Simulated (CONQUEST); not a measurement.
Cu2Se under changes of volume

One of the cells (16.276 Å³/atom); the others are scaled copies at fixed shape and fractional positions:

```
Se Cu
1.0
     4.10265    0.00000    0.00000
     0.00000    4.10265    0.00000
     0.00000    0.00000    5.80202
Se Cu
2 4
Direct
  0.00000 0.00000 0.00000
  0.50000 0.50000 0.50000
  0.00000 0.50000 0.75000
  0.50000 0.00000 0.25000
  0.00000 0.50000 0.25000
  0.50000 0.00000 0.75000
```

The cell comes from a database or a generator and needn't be the stable form of this composition.

```yaml
Program: CONQUEST 1.3
Functional: PBE
Potentials_or_basis: PseudoDojo NC PBE, DZP, grid of 48 × 48 × 64 points
k_mesh: 7 × 7 × 5
Occupations: fermi-dirac, width 0.05 eV
Spin: no spin polarisation
```

```csv
volume (Å³/atom),energy over the lowest point (meV/atom),pressure (GPa)
15.300,?,?
15.625,31.85,8.1
15.951,17.66,6.0
16.276,7.53,3.8
16.602,2.18,1.8
16.927,0.00,0.4
17.253,0.50,-0.9
```

Question: What does the run at 15.300 Å³/atom give?

Answer: Energy over the lowest point 50.55 meV/atom; pressure 10.3 GPa.

Worked out: A Birch-Murnaghan fit of order 3 (a polynomial in V^(-2/3)) to the other rows has its minimum at 17.01 Å³/atom with B0 = V·E''(V) = 70 GPa (rough, since the energies scatter). It gives 51.94 meV/atom at 15.300 Å³/atom, against the run's 50.55, and -dE/dV = 11.4 GPa, against 10.3.

Energies are extrapolated to zero smearing.

Caveats: the basis of atomic orbitals isn't converged, which shifts pressures, moduli and gaps; the run has no spin polarisation; the run breaks the cell's symmetry a little (some runs).

Run times: 7 timed runs behind this (PBE equation of state) took 2.1 to 2.7 min of wall time each (median 2.5 min), on one thread of Intel Xeon Platinum 8488C (Sapphire Rapids). Launch command: `OMP_NUM_THREADS=1 Conquest`. The hosts were shared with other jobs, which can slow a run.
